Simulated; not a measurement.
Input file:

```yaml
crystal:
  lattice:
    - [0.0, 2.3298700548, 2.3298700548]
    - [2.3298700548, 0.0, 2.3298700548]
    - [2.3298700548, 2.3298700548, 0.0]
  atoms:
    - { symbol: Sc, position: [0.0, 0.0, 0.0] }
    - { symbol: C, position: [0.5, 0.5, 0.5] }
basis:
  ecutwfc: 420
kpoints:
  mp_grid: { grid: [16, 16, 16] }
hamiltonian:
  xc: pbe
scf:
  occupations: { method: gaussian, width: 0.1 }
output:
  forces: true
  stress: true
  eigenvalues: true
```

It can be run as
```bash
dft run input.yaml --threads 1 --pin off --backend cpu --events-out ev --progress --plain --runs-dir out  # memory cap (--max-ram) not shown
```

All numbers below come from DFT PBE, scalar-relativistic, plane waves, PAW.

Abridged output:

```
Pseudopotentials: kind: paw
Pseudopotential: Sc, paw, valence charge 11, recommended cutoff 420 eV (normal)
Pseudopotential: C, paw, valence charge 4, recommended cutoff 420 eV (normal)
Functional definition: PBE
Crystal: 2 atoms, lattice volume = 25.294 Å³
Basis set: ecut = 420 eV, 531 PW (Γ), exchange–correlation on 48×48×48 points (8 copies of the dense FFT grid, shifted against one another)
Bands: 12, of which v1, the nominal top of the filled ones, is band 8 counted from 1 (7 counted from 0)
Symmetry: 48 space group operations
Space group: Fm-3m (ITA 225), of the structure as read, at distance tolerance 2.9e-5 Å
k-points: 145 of 4096
Initial density: superposition of atomic densities (neutral atoms: chi_scale 0, normalization atom), corrected by the library's trained network
Initial wavefunctions: pseudopotential atomic-orbital guess
Functional: x = pbe(κ = 0.804, μ = 0.21951497), c = pbe(β = 0.06672455)
SCF iter   1: F=—  HF=-2387.050099 eV  |F-HF|=—  |Δ(HF+E_count)|=         —  Δρ=2.88e-3  dr2=2.78e-3  ethr=1.77e-3  ⟨swp⟩=4.1  Hψ=8185  notcnv=0
SCF iter   2: F=—  HF=-2387.048927 eV  |F-HF|=—  |Δ(HF+E_count)|=   1.17e-3  Δρ=1.78e-3  dr2=1.12e-3  ethr=1.85e-5  ⟨swp⟩=1.0  Hψ=2900  notcnv=0
SCF iter   3: F=—  HF=-2387.048727 eV  |F-HF|=—  |Δ(HF+E_count)|=   2.00e-4  Δρ=2.21e-4  dr2=1.43e-5  ethr=7.48e-6  ⟨swp⟩=2.3  Hψ=2092  notcnv=0
SCF iter   4: F=—  HF=-2387.048726 eV  |F-HF|=—  |Δ(HF+E_count)|=   1.43e-6  Δρ=3.58e-5  dr2=1.80e-7  ethr=9.50e-8  ⟨swp⟩=2.1  Hψ=2233  notcnv=0
SCF iter   5: F=-2387.048726 eV  HF=-2387.048726 eV  |F-HF|=3.24e-9  |Δ(HF+E_count)|=   1.81e-7  Δρ=7.96e-6  dr2=1.06e-8  ethr=1.20e-9  ⟨swp⟩=2.0  Hψ=2194  notcnv=0
SCF iter   6: F=-2387.048726 eV  HF=-2387.048726 eV  |F-HF|=9.91e-11  |Δ(HF+E_count)|=   8.36e-9  Δρ=1.45e-6  dr2=4.21e-10  ethr=7.05e-11  ⟨swp⟩=2.4  Hψ=5505  notcnv=0
SCF 1 converged in 6 iterations: F = -2387.048726 eV  dr2 = 4.21e-10
SCF converged after 6 iterations
Free energy (F): -2387.048726 eV
Harris-Foulkes:  -2387.048726 eV  (|F-HF|=9.91e-11)
Internal energy: -2387.042408 eV  (E = F + TS)
E sigma→0 (E₀):  -2387.045567 eV
Entropy (-TS):   -0.006318 eV (-3.159 meV/atom)
Fermi energy:    10.583837 eV
--- Per-component energies (eV) ---
  E_band       = -115.625506
  E_kinetic    = 349.281281
  E_local      = -775.743899  (includes V_loc(G=0)·N_el)
  E_nonlocal   = 108.021303
  E_hartree    = 256.860707
  E_xc         = -153.338683
  E_vxc        = -190.006185  (∫ρ·V_xc dr)
  E_paw        = -1053.426764  (= ΣΔE_a)
  E_vpaw       = -120.899449  (= ΣTr[D̂ρ^β])
  E_aug_tail   = 0.000021  (compensation charges beyond the density's cutoff)
  E_ewald      = -1118.696374
  E_smearing   = -0.006318  (= −TS)
--- Forces (eV/Å), atoms counted from 1 ---
  atom   1  Sc     0.00000000     0.00000000     0.00000000
  atom   2  C      0.00000000     0.00000000     0.00000000
--- Stress (GPa, compression-positive) ---
        2.123173       0.000000       0.000000
        0.000000       2.123173       0.000000
        0.000000       0.000000       2.123173
  P = ⅓ Tr σ = 2.1232 GPa (21.232 kbar)
--- Band table (eV; the first three rows and the last of 145) ---
  k-point 0: bands = ["-36.8329", "-15.2961", "-15.2961", "-15.2961", "0.2643", "12.7395", "12.7395", "12.7395", "13.6927", "13.6927", "13.6927", "14.7735"]
  k-point 1: bands = ["-36.8305", "-15.3149", "-15.2977", "-15.2977", "0.3371", "12.2743", "12.4008", "12.4008", "13.8130", "13.8130", "13.9604", "15.1148"]
  k-point 2: bands = ["-36.8238", "-15.3679", "-15.3024", "-15.3024", "0.5499", "11.4018", "11.7827", "11.7827", "14.0390", "14.0390", "14.3144", "15.8658"]
  k-point 144: bands = ["-36.7506", "-15.5752", "-15.5752", "-15.4616", "2.4433", "9.2343", "9.2343", "9.5684", "15.1898", "15.1898", "16.5685", "17.4650"]
```

Self-consistency was reached.

Cost: the PBE single point behind this (2 atoms in its input) needed 2.5 s of wall time on one thread (processor not recorded). The program was a development build.
